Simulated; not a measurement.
## LaC2: band structure with LDA

LaC2:

```
La C
1.0
    -1.96700    1.96700    3.28600
     1.96700   -1.96700    3.28600
     1.96700    1.96700   -3.28600
La C
1 2
Direct
  0.00000 0.00000 0.00000
  0.59700 0.59700 0.00000
  0.40300 0.40300 0.00000
```

```json
{
  "Program": "unnamed code",
  "Task": "band structure",
  "Functional": "LDA",
  "Potentials or basis": "built-in PAW",
  "Cutoff": "420 eV (not typed: the program's choice for these potentials)",
  "k mesh": "10 × 10 × 10",
  "Occupations": "fermi-dirac, width 0.05 eV",
  "Spin": "no spin polarisation",
  "Path": "[[\"G\", \"X\", \"Y\", \"S\", \"G\", \"Z\", \"S1\", \"N\", \"P\", \"Y1\", \"Z\"], [\"X\", \"P\"]]",
  "Points for each segment of the path": "14"
}
```

The pressure is -3.8 GPa, the largest force is 0.778 eV/Å and the band gap on the k mesh is none (metal or under the smearing width).

Forces in eV/Å, atoms in the order of the input:
```
La   0.000  0.000  0.000
C    0.000  0.000  0.778
C    0.000  0.000 -0.778
```

Stress tensor (GPa, compression positive):
```
-4.64  0.00  0.00
 0.00 -4.64  0.00
 0.00  0.00 -2.21
```

Levels at the corners of the path, in eV from the Fermi level:
```
point  band 6  band 7  band 8  band 9  band 10  band 11  band 12  band 13  band 14  band 15
    Γ   -4.81   -4.75   -3.27   -3.27    -0.05    -0.05     0.49     1.80     2.39     2.46
    X   -4.88   -3.60   -3.47   -3.15    -2.21     2.03     2.09     2.14     2.30     2.40
    Y   -5.23   -4.37   -3.68   -3.15    -0.64     1.80     2.10     2.19     2.27     2.28
    S   -5.38   -4.72   -4.29   -3.02     1.14     1.55     1.76     2.26     2.29     2.33
    Γ   -4.81   -4.75   -3.27   -3.27    -0.05    -0.05     0.49     1.80     2.39     2.46
    Z   -5.26   -3.44   -3.44   -2.70    -0.75     2.19     2.21     2.24     2.24     2.26
   S1   -5.38   -4.72   -4.29   -3.02     1.14     1.55     1.76     2.26     2.29     2.33
    N   -6.47   -4.97   -4.62   -2.25     1.04     1.47     1.92     2.32     2.35     2.45
    P   -5.87   -3.58   -3.58   -2.23    -0.22    -0.22     2.11     2.11     2.39     2.40
   Y1   -5.23   -4.37   -3.68   -3.15    -0.64     1.80     2.10     2.19     2.27     2.28
    Z   -5.26   -3.44   -3.44   -2.70    -0.75     2.19     2.21     2.24     2.24     2.26
    X   -4.88   -3.60   -3.47   -3.15    -2.21     2.03     2.09     2.14     2.30     2.40
    P   -5.87   -3.58   -3.58   -2.23    -0.22    -0.22     2.11     2.11     2.39     2.40
```

Wall time 2.4 s on 2 threads of Intel(R) Xeon(R) 6975P-C (Granite Rapids) (shared host), peak memory 0.43 GiB.

Caveat: spin-orbit coupling is left out, which moves the levels of the heavy elements; the PAW data sets come from PBE, with cores solved anew for the run's functional, which leaves a small shift of forces and pressure.
